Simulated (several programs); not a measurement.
# Many methods on one cell: TlI (Pm-3m)

A 2-atom cell of TlI started from a crystallographic database, relaxed with r2SCAN+rVV10 in the unnamed code, was computed with several methods. It is cubic, Pm-3m (No. 221); conventional cell a = 4.186 Å, 36.69 Å³ an atom. Around Tl lie 8 I at 3.63 Å; around I lie 8 Tl at 3.63 Å. The values are computed, spin-unpolarised, and not measurements.

```
Tl I
1.0
     4.18642    0.00000    0.00000
     0.00000    4.18642    0.00000
     0.00000    0.00000    4.18642
Tl I
1 1
Direct
  0.00000 0.00000 0.00000
  0.50000 0.50000 0.50000
```

Gaps and times are for a single point on this cell; volume and bulk modulus come from each method's own relaxation or energy curve at fixed shape. Times are rough, from shared hosts (Arm Neoverse N1; Arm Neoverse V2), and each method has its own mesh and cell size. A dagger marks a closed or tiny gap in a crystal that DFT finds insulating: a failure of the method or a wrong SCF state. PM6 (MOPAC), PM7 (MOPAC), GFN1-xTB (tblite), GFN2-xTB (tblite) treat a cluster of cells at its zone centre, which samples few k points: where these miss a band edge, the gap comes out too large for that reason alone. Gaps from k meshes are read at a limited set of points (mesh, symmetry points, PBE's band edges), so each method's own least gap may be somewhat smaller. xTB and the PM methods were fitted mostly to molecules, and can miss a solid's gap by electronvolts. Minimal bases can be far off for gaps. Times of the plane-wave ladder aren't listed, since it ran on unlike processors and cards. GLLB-SC's gap includes the derivative discontinuity. G0W0 is at finite bands, cutoff and mesh. d marks a direct gap, i an indirect one (no mark: not told apart), a dash a value that wasn't computed or didn't pass its checks.

| method | kind | gap (eV) | own volume (Å³/atom) | bulk modulus (GPa) | atoms computed | processor time |
| --- | --- | --- | --- | --- | --- | --- |
| PBE-D3(BJ) | semilocal | – | 36.94 | – | 2 | – |
| r2SCAN+rVV10 | semilocal | – | 36.69 | – | 2 | – |
| PBE-D4 | semilocal | – | 38.50 | – | 2 | – |
| light PBE (260 eV and a coarse mesh) | light plane-wave | 1.35 i | – | – | 2 | 1.3 s |
| GFN1-xTB (tblite) | tight binding | 0.11† | – | – | cluster | – |
| GFN2-xTB (tblite) | tight binding | 1.55 | – | – | cluster | – |
| LDA | semilocal | 1.44 i | – | – | 2 | – |
| PM7 (MOPAC) | semi-empirical | 7.21 | – | – | cluster | – |
| PBE | semilocal | 1.58 i | – | – | 2 | – |
| PM6 (MOPAC) | semi-empirical | 3.62 | – | – | cluster | – |
| PBE/single zeta (GPAW) | small basis | 1.69 i | – | – | 2 | – |
| PBE/SZV (CP2K) | small basis | 1.48 i | – | – | 2 | – |
| r2SCAN | semilocal | 1.93 i | – | – | 2 | – |
| GLLB-SC (GPAW) | model potential | 2.93 | – | – | 2 | – |
| G0W0@PBE (260 eV screening cutoff) | many-body | 2.54 | – | – | 2 | – |
| PBE+SOC | semilocal | 0.72 i | – | – | 2 | – |
| PBE/DZVP (CP2K) | small basis | 1.56 i | 39.93 | 17 | 2 | – |
| G0W0@HSE06 (180 eV screening cutoff) | many-body | 2.87 | – | – | 2 | – |
| G0W0@PBE0 (180 eV screening cutoff) | many-body | 3.06 | – | – | 2 | – |
| LC-ωPBE | hybrid | 6.26 i | – | – | 2 | – |
| PBE0 | hybrid | 2.84 i | – | – | 2 | – |
| HSE06 | hybrid | 2.21 i | – | – | 2 | – |
| r2SCANh | hybrid | 2.38 i | – | – | 2 | – |
| DDH-PBE0 | hybrid | 2.27 i | – | – | 2 | – |
| G0W0@LDA (140 eV screening cutoff) | many-body | 2.35 | – | – | 2 | – |
| HSE06+SOC | hybrid | 1.26 i | – | – | 2 | – |
| G0W0@r2SCAN (210 eV screening cutoff) | many-body | 2.78 | – | – | 2 | – |

Against HSE06 (2.21 eV) and with closed or daggered gaps left aside, the nearest gap at the points sampled is that of DDH-PBE0 (+0.06 eV) and the farthest that of PM7 (MOPAC) (+5.00 eV). HSE06 is only a yardstick of convenience, and nearness to it can be luck.

Only the rows marked +SOC include spin-orbit coupling.
